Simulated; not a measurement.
# TiAu: the effect of functional

The system is TiAu.

```xyz
2
Lattice="3.0258 0.0000 0.0000 -1.5129 2.6204 0.0000 0.0000 0.0000 4.6139" Properties=species:S:1:pos:R:3 pbc="T T T"
Au    0.0000    1.7469    2.3070
Ti    0.0000    0.0000    0.0000
```

Measurements of this composition are mostly on another form, of space group No. 51.

The cell isn't the ideal one: volume scaled by 1.04.

Alike in all runs:

| Item | Value |
| --- | --- |
| Program | unnamed code |
| Task | single point |
| Potentials or basis | built-in PAW |
| k mesh | 10 × 10 × 6 |
| Occupations | fermi-dirac, width 0.05 eV |
| Spin | no spin polarisation |

```tsv
functional	cutoff	pressure (GPa)
LDA	420 eV (not typed: the program's choice for these potentials)	-15.1
PBEsol	420 eV (not typed: the program's choice for these potentials)	?
r2SCAN	500 eV (not typed: the program's choice for these potentials)	-7.9
```

Q: What does the run with functional PBEsol give?

A: Pressure -11.3 GPa.

Caveats: the PAW data sets come from PBE, with cores solved anew for the run's functional, which leaves a small shift of forces and pressure.

Wall-clock times with 2 atoms in the input: PBEsol single point, 3.6 s; LDA single point, 3.9 s; r2SCAN single point, 7.7 s. They ran on 2 threads of Intel Xeon at 2.5 GHz (Skylake/Cascade Lake). This isn't a like-for-like benchmark. The hosts were shared, and the program was a development build.
